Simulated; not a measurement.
Input for the program (plane-wave DFT, PAW):

```yaml
crystal:
  lattice:
    - [3.0378, -1.4044, 0.0]
    - [3.0378, 1.4044, 0.0]
    - [-1.81353, 0.0, 5.58578]
  atoms:
    - { symbol: Cu, position: [0.5, 0.5, 0.5], spin: 1.0 }
    - { symbol: Ag, position: [0.0, 0.0, 0.0] }
    - { symbol: O, position: [0.1457, 0.1457, 0.699] }
    - { symbol: O, position: [0.8543, 0.8543, 0.301] }
basis:
  ecutwfc: 500
kpoints:
  mp_grid: { grid: [8, 8, 4] }
hamiltonian:
  xc: r2scan
scf:
  occupations: { method: gaussian, width: 0.1 }
  lower_state_search: "off"
output:
  forces: true
  stress: true
  eigenvalues: true
  populations: true
magnetization:
  spin_polarized: true
```

Run as
```bash
dft run input.yaml --threads 1 --pin off --max-ram 2560MiB --backend cpu --events-out ev --progress --plain --runs-dir out
```

The calculation used an electronic-structure code, DFT r2SCAN, scalar-relativistic, plane waves, PAW.

Part of what the program printed, abridged:

```
Pseudopotentials: kind: paw
Pseudopotential: Cu, paw, valence charge 19, recommended cutoff 500 eV (meta_gga)
Pseudopotential: Ag, paw, valence charge 19, recommended cutoff 500 eV (meta_gga)
Pseudopotential: O, paw, valence charge 6, recommended cutoff 500 eV (meta_gga)
Functional definition: r2SCAN
Crystal: 4 atoms, lattice volume = 47.661 Å³
Basis set: ecut = 500 eV, 1187 PW (Γ), exchange–correlation on 100×100×180 points (64 copies of the dense FFT grid, shifted against one another)
Bands: 31, of which v1, the nominal top of the filled ones, is band 25 counted from 1 (24 counted from 0)
Symmetry: 4 space group operations
Space group: C2/m (ITA 12), of the structure as read, at distance tolerance 3.6e-5 Å
Magnetic group: BNS 12.58 (UNI 65), of the structure as read, at distance tolerance 3.6e-5 Å
k-points: 78 of 256
Initial density: superposition of atomic densities (chi_scale 0.1, normalization cell, long waves kept (reshape's long-wave potential 0.24 eV rms))
Starting moments: Σ|m| = 1 μB on 1 of 4 sites
Initial wavefunctions: pseudopotential atomic-orbital guess
Functional: x = r2scan, c = r2scan; τ floored in thin density (d = 2e-4 eV/Å³)
SCF iter   1: F=-15364.336133 eV  HF=-15369.600899 eV  |F-HF|=5.26e0  |Δ(HF+E_count)|=         —  Δρ=1.12e-1 (↑1.12e-1 ↓4.61e-2) dr2=6.81e0  dr2_τ=4.18e-2  dr2_m=1.43e0  M=0.042 μB ∫|m|=0.314 μB  β_m=0.30  ethr=3.10e-3  ⟨swp⟩=5.3  Hψ=17584  notcnv=0
spin=Collinear: Kerker preconditioning applied to the charge; magnetization (m = ρ↑ − ρ↓) channel mixes plain (no charge-response kernel on spin).
SCF iter   2: F=-15367.980580 eV  HF=-15369.242738 eV  |F-HF|=1.26e0  |Δ(HF+E_count)|=   3.58e-1  Δρ=5.67e-2 (↑5.67e-2 ↓4.59e-2) dr2=1.75e0  dr2_τ=2.39e-2  dr2_m=8.07e-1  M=0.019 μB ∫|m|=0.273 μB  β_m=0.30  ethr=3.10e-3  ⟨swp⟩=2.2  Hψ=9592  notcnv=0  defer=240  κ⁻¹=1.0e0(r=1)
spin=Collinear: Resta preconditioning applied to the charge; magnetization (m = ρ↑ − ρ↓) channel mixes plain (no charge-response kernel on spin).
SCF iter   3: F=-15368.444206 eV  HF=-15369.087651 eV  |F-HF|=6.43e-1  |Δ(HF+E_count)|=   1.55e-1  Δρ=4.71e-2 (↑4.71e-2 ↓2.39e-2) dr2=9.71e-1  dr2_τ=7.66e-3  dr2_m=4.32e-1  M=0.020 μB ∫|m|=0.244 μB  β_m=0.30  ethr=3.10e-3  ⟨swp⟩=2.0  Hψ=7397  notcnv=0  defer=237  κ⁻¹=2.0e-1(r=2)
SCF iter   4: F=-15368.955478 eV  HF=-15369.039125 eV  |F-HF|=8.36e-2  |Δ(HF+E_count)|=   4.85e-2  Δρ=2.52e-2 (↑2.52e-2 ↓2.29e-2) dr2=1.85e-1  dr2_τ=3.40e-3  dr2_m=2.19e-1  M=0.038 μB ∫|m|=0.221 μB  β_m=0.30  ethr=1.94e-3  ⟨swp⟩=2.1  Hψ=6095  notcnv=0  defer=235  κ⁻¹=4.3e-3(r=3)
SCF iter   5: F=-15369.002487 eV  HF=-15369.044145 eV  |F-HF|=4.17e-2  |Δ(HF+E_count)|=   5.02e-3  Δρ=1.87e-2 (↑1.87e-2 ↓1.75e-2) dr2=6.12e-2  dr2_τ=1.94e-3  dr2_m=1.34e-1  M=0.024 μB ∫|m|=0.194 μB  β_m=0.30  ethr=3.71e-4  ⟨swp⟩=2.1  Hψ=11018  notcnv=0  defer=222  κ⁻¹=5.9e-4(r=4)
SCF iter   6: F=-15369.010547 eV  HF=-15369.046231 eV  |F-HF|=3.57e-2  |Δ(HF+E_count)|=   2.09e-3  Δρ=2.01e-2 (↑7.67e-3 ↓2.01e-2) dr2=8.78e-2  dr2_τ=9.10e-4  dr2_m=6.93e-2  M=0.042 μB ∫|m|=0.173 μB  β_m=0.30  ethr=1.22e-4  ⟨swp⟩=2.0  Hψ=7787  notcnv=0  defer=221  κ⁻¹=4.8e-4(r=5)
SCF iter   7: F=-15369.054797 eV  HF=-15369.052164 eV  |F-HF|=2.63e-3  |Δ(HF+E_count)|=   5.93e-3  Δρ=1.21e-2 (↑8.45e-3 ↓1.21e-2) dr2=6.60e-3  dr2_τ=3.71e-4  dr2_m=4.57e-2  M=0.025 μB ∫|m|=0.156 μB  β_m=0.30  ethr=1.22e-4  ⟨swp⟩=1.9  Hψ=6783  notcnv=0  defer=216  κ⁻¹=1.9e-5(r=6)
SCF iter   8: F=-15369.057289 eV  HF=-15369.052712 eV  |F-HF|=4.58e-3  |Δ(HF+E_count)|=   5.48e-4  Δρ=9.03e-3 (↑9.03e-3 ↓7.15e-3) dr2=1.05e-3  dr2_τ=1.99e-4  dr2_m=2.83e-2  M=0.021 μB ∫|m|=0.141 μB  β_m=0.37  ethr=1.32e-5  ⟨swp⟩=2.0  Hψ=8282  notcnv=0  defer=216
Mixer restart at iter 8: flushing history
spin-set hold released at iteration 8 (site moments contracting): the magnetisation degrees of freedom join the quasi-Newton model from the next iteration; the mixer history was flushed
SCF iter   9: F=-15369.058600 eV  HF=-15369.055554 eV  |F-HF|=3.05e-3  |Δ(HF+E_count)|=   2.84e-3  Δρ=6.11e-3 (↑6.11e-3 ↓5.55e-3) dr2=2.13e-4  dr2_τ=1.00e-4  dr2_m=1.47e-2  M=0.019 μB ∫|m|=0.127 μB  β_m=0.47  ethr=2.11e-6  ⟨swp⟩=2.0  Hψ=8233  notcnv=0  defer=216  κ⁻¹=1.0e0(r=1)
SCF iter  10: F=-15369.059224 eV  HF=-15369.059178 eV  |F-HF|=4.62e-5  |Δ(HF+E_count)|=   3.62e-3  Δρ=2.43e-3 (↑2.43e-3 ↓2.71e-4) dr2=1.75e-3  dr2_τ=1.49e-5  dr2_m=6.87e-4  M=0.013 μB ∫|m|=0.088 μB  β_m=0.30  ethr=4.26e-7  ⟨swp⟩=2.0  Hψ=9262  notcnv=0  defer=216  κ⁻¹=1.1e-1(r=2)
SCF iter  11: F=-15369.060612 eV  HF=-15369.059696 eV  |F-HF|=9.17e-4  |Δ(HF+E_count)|=   5.18e-4  Δρ=1.09e-3 (↑1.09e-3 ↓5.49e-4) dr2=3.01e-4  dr2_τ=3.53e-6  dr2_m=2.31e-4  M=0.012 μB ∫|m|=0.076 μB  β_m=0.30  ethr=4.26e-7  ⟨swp⟩=2.0  Hψ=9150  notcnv=0  defer=216  κ⁻¹=3.0e-4(r=3)
SCF iter  12: F=-15369.061273 eV  HF=-15369.060957 eV  |F-HF|=3.15e-4  |Δ(HF+E_count)|=   1.26e-3  Δρ=6.24e-4 (↑5.86e-4 ↓6.24e-4) dr2=1.83e-5  dr2_τ=2.47e-6  dr2_m=1.55e-4  M=0.008 μB ∫|m|=0.053 μB  β_m=0.30  ethr=4.26e-7  ⟨swp⟩=2.0  Hψ=9176  notcnv=0  defer=216  κ⁻¹=1.3e-4(r=4)
SCF iter  13: F=-15369.061630 eV  HF=-15369.061564 eV  |F-HF|=6.65e-5  |Δ(HF+E_count)|=   6.06e-4  Δρ=7.09e-4 (↑4.17e-4 ↓7.09e-4) dr2=2.65e-4  dr2_τ=1.51e-6  dr2_m=3.50e-5  M=0.001 μB ∫|m|=0.012 μB  β_m=0.34  ethr=3.66e-8  ⟨swp⟩=2.7  Hψ=9476  notcnv=0  defer=216  κ⁻¹=6.9e-5(r=5)
SCF iter  14: F=-15369.061690 eV  HF=-15369.061577 eV  |F-HF|=1.12e-4  |Δ(HF+E_count)|=   1.37e-5  Δρ=1.53e-4 (↑1.53e-4 ↓1.17e-4) dr2=7.13e-6  dr2_τ=4.55e-7  dr2_m=5.14e-6  M=0.004 μB ∫|m|=0.020 μB  β_m=0.79  ethr=3.66e-8  ⟨swp⟩=2.0  Hψ=8664  notcnv=0  defer=216  κ⁻¹=4.2e-5(r=6)
SCF iter  15: F=-15369.061722 eV  HF=-15369.061663 eV  |F-HF|=5.88e-5  |Δ(HF+E_count)|=   8.57e-5  Δρ=1.02e-4 (↑1.02e-4 ↓5.38e-5) dr2=2.43e-6  dr2_τ=1.24e-7  dr2_m=1.72e-6  M=0.003 μB ∫|m|=0.015 μB  β_m=0.30  ethr=1.43e-8  ⟨swp⟩=2.0  Hψ=8534  notcnv=0  defer=216  κ⁻¹=3.8e-5(r=7)
SCF iter  16: F=-15369.061742 eV  HF=-15369.061714 eV  |F-HF|=2.82e-5  |Δ(HF+E_count)|=   5.12e-5  Δρ=7.86e-5 (↑7.86e-5 ↓4.08e-5) dr2=2.02e-6  dr2_τ=4.20e-8  dr2_m=8.21e-7  M=0.002 μB ∫|m|=0.011 μB  β_m=0.30  ethr=4.85e-9  ⟨swp⟩=2.0  Hψ=8541  notcnv=0  defer=216  κ⁻¹=3.8e-6(r=8)
SCF iter  17: F=-15369.061758 eV  HF=-15369.061752 eV  |F-HF|=5.99e-6  |Δ(HF+E_count)|=   3.83e-5  Δρ=3.86e-5 (↑3.86e-5 ↓2.02e-5) dr2=6.89e-7  dr2_τ=8.62e-9  dr2_m=1.62e-7  M=0.001 μB ∫|m|=0.005 μB  β_m=1.20  ethr=4.04e-9  ⟨swp⟩=2.0  Hψ=8551  notcnv=0  defer=216  κ⁻¹=1.9e-6(r=8)
SCF iter  18: F=-15369.061763 eV  HF=-15369.061762 eV  |F-HF|=7.46e-7  |Δ(HF+E_count)|=   9.39e-6  Δρ=2.46e-5 (↑2.46e-5 ↓9.17e-6) dr2=3.64e-7  dr2_τ=1.11e-9  dr2_m=3.19e-8  M=0.000 μB ∫|m|=0.002 μB  β_m=1.20  ethr=1.38e-9  ⟨swp⟩=2.0  Hψ=8572  notcnv=0  defer=216  κ⁻¹=9.9e-6(r=8)
SCF iter  19: F=-15369.061763 eV  HF=-15369.061763 eV  |F-HF|=3.35e-7  |Δ(HF+E_count)|=   9.07e-7  Δρ=1.72e-5 (↑1.72e-5 ↓5.31e-6) dr2=1.44e-7  dr2_τ=5.81e-10  dr2_m=2.66e-8  M=0.000 μB ∫|m|=0.001 μB  β_m=0.57  ethr=7.28e-10  ⟨swp⟩=2.2  Hψ=6996  notcnv=0  defer=216  κ⁻¹=3.1e-6(r=8)
SCF iter  20: F=-15369.061764 eV  HF=-15369.061764 eV  |F-HF|=1.75e-8  |Δ(HF+E_count)|=   7.74e-7  Δρ=3.97e-6 (↑3.21e-6 ↓3.97e-6) dr2=3.27e-9  dr2_τ=1.74e-10  dr2_m=4.91e-9  M= 0.000 μB ∫|m|=0.000 μB  β_m=1.20  ethr=2.00e-10  ⟨swp⟩=9.3  Hψ=22328  notcnv=0  κ⁻¹=3.5e-7(r=8)
SCF iter  21: F=-15369.061764 eV  HF=-15369.061764 eV  |F-HF|=3.86e-9  |Δ(HF+E_count)|=   2.24e-8  Δρ=7.62e-7 (↑7.62e-7 ↓7.14e-7) dr2=2.90e-10  dr2_τ=8.23e-12  dr2_m=7.93e-11  M=0.000 μB ∫|m|=0.000 μB  β_m=0.30  ethr=6.54e-12  ⟨swp⟩=1.0  Hψ=14002  notcnv=0  κ⁻¹=3.2e-7(r=8)
SCF iter  22: F=-15369.061764 eV  HF=-15369.061764 eV  |F-HF|=1.53e-9  |Δ(HF+E_count)|=   3.16e-9  Δρ=4.66e-7 (↑3.65e-7 ↓4.66e-7) dr2=1.23e-10  dr2_τ=3.22e-12  dr2_m=3.55e-11  M=0.000 μB ∫|m|=0.000 μB  ethr=1.00e-12  ⟨swp⟩=1.0  Hψ=13990  notcnv=0
WARN: the starting moments were not kept: the SCF closed with an absolute magnetisation of 3.5e-5 μB, where they sum to 1 μB in size (1 site). That is at most 0.1 of that sum. Measured as dr2_m measures the in/out step, that magnetisation stands 6.2e-10 eV from none, at or under the dr2_threshold of 1.0e-7 eV: it is no larger than a step whose dr2_m would equal this threshold. The system may hold no moment; this SCF shows only that its start led to no more than that. To try another start: raise the starting moments (crystal.atoms[].spin, magnetization.per_species, magnetization.initial_magnetization, or on a non-collinear deck that types none of these the spinor_matrix: blocks that start its ...
SCF 1 converged in 22 iterations: F = -15369.061764 eV  dr2 = 1.23e-10
this state was not tested for a lower state beside it, because the mixer in use, unlike msr1, does not test its closes by its own steps (another_mixer; see scf.mixing.algorithm and scf.lower_state_search)
SCF converged after 22 iterations
Magnetization: 0.0000 μB (25.0000 up, 25.0000 down)
Absolute magnetization: 0.0000 μB (∫|ρ↑−ρ↓|, with the PAW one-centre terms)
Spin contamination: 0.0000 ħ² per cell (⟨S²⟩ above its minimum at these occupations)
Per-site moments (μB) at R_I (Å): [(-7.45190722e-7, 0.76982289), (1.30529393e-6, 0.91076109), (3.97880961e-6, 0.76982289), (3.97880961e-6, 0.76982289)]
Free energy (F): -15369.061764 eV
Harris-Foulkes:  -15369.061764 eV  (|F-HF|=1.53e-9)
Internal energy: -15369.059646 eV  (E = F + TS)
E sigma→0 (E₀):  -15369.060705 eV
Entropy (-TS):   -0.002117 eV (-0.529 meV/atom)
Fermi energy:    11.380508 eV
--- Per-component energies (eV) ---
  E_band       = -808.448268
  E_kinetic    = 1172.080763
  E_local      = -7892.086058  (includes V_loc(G=0)·N_el)
  E_nonlocal   = 565.483866
  E_hartree    = 3436.590417
  E_xc         = -406.376038
  E_vxc        = -594.483342  (∫ρ·V_xc dr)
  E_paw        = -5910.780100  (= ΣΔE_a)
  E_vpaw       = -973.467688  (= ΣTr[D̂ρ^β])
  E_aug_tail   = 0.002279  (compensation charges beyond the density's cutoff)
  E_vtau       = 40.840972  (kinetic-family band-sum trace: ∫τ·v_τ [+ j·A + Jᵃ·Aᵃ] dr)
  E_ewald      = -6333.100474
  E_core_change = -0.874301  (= ΣΔE_core)
  E_smearing   = -0.002117  (= −TS)
--- Forces (eV/Å), atoms counted from 1 ---
  atom   1  Cu     0.00000000     0.00000000     0.00000000
  atom   2  Ag     0.00000000     0.00000000     0.00000000
  atom   3  O     -0.21403775     0.00000000     0.05778589
  atom   4  O      0.21403775     0.00000000    -0.05778589
--- Stress (GPa, compression-positive) ---
       -1.459369       0.000000       0.421038
        0.000000      -3.438135       0.000000
        0.421044       0.000000      -2.967074
  P = ⅓ Tr σ = -2.6215 GPa (-26.215 kbar)
--- Band table (eV; the first three rows and the last of 156) ---
  k-point 0 ↑: bands = ["-105.8501", "-81.7955", "-61.9602", "-61.9346", "-61.0255", "-44.4553", "-44.4379", "-44.3694", "-8.9071", "-7.6470", "4.0224", "5.4359", "6.1185", "6.9626", "7.5117", "8.0907", "8.3351", "8.4287", "8.4793", "8.5352", "8.8384", "8.8641", "9.0765", "9.3238", "10.9281", "12.6333", "12.9936", "17.6761", "19.7408", "24.8054", "26.4066"]
  k-point 1 ↑: bands = ["-105.8501", "-81.7955", "-61.9602", "-61.9346", "-61.0255", "-44.4553", "-44.4379", "-44.3694", "-8.8531", "-7.7216", "4.3511", "5.4668", "6.2573", "6.8132", "7.2018", "7.6153", "8.1293", "8.1844", "8.3680", "8.5979", "8.8320", "9.1971", "9.2703", "9.5818", "10.8873", "12.5708", "13.6290", "17.0121", "20.4406", "24.6908", "26.2597"]
  k-point 2 ↑: bands = ["-105.8501", "-81.7955", "-61.9602", "-61.9346", "-61.0255", "-44.4553", "-44.4379", "-44.3694", "-8.7914", "-7.8034", "4.8575", "5.4997", "6.2793", "6.5824", "6.7540", "7.3674", "7.9192", "8.2178", "8.3833", "8.5625", "8.8123", "9.0388", "9.5142", "10.3560", "10.4148", "12.5042", "14.5829", "16.1028", "21.3239", "24.0075", "26.3053"]
  k-point 77 ↓: bands = ["-105.8500", "-81.7944", "-61.9605", "-61.9348", "-61.0273", "-44.4674", "-44.4410", "-44.3769", "-8.4617", "-7.6319", "4.5359", "5.1176", "5.4761", "6.3884", "6.4666", "7.2116", "7.8382", "8.2825", "8.5239", "8.9960", "9.2659", "9.2728", "9.5952", "10.0530", "10.8850", "12.4110", "16.2802", "17.0749", "19.7378", "21.3182", "23.3975"]
--- Löwdin populations: 4 sites ---
  site symbol q [e]    m [muB]
     0     Cu     17.7398     0.0000
     1     Ag     18.2980     0.0000
     2      O      6.8742     0.0000
     3      O      6.8742     0.0000
  spilling = 0.004275 (of n_electrons = 50.000000)
```

Self-consistency was reached.

Time: 75 s on 1 thread of Arm Neoverse V1, with other jobs on the host, peak memory 0.61 GiB.

The k mesh is coarse.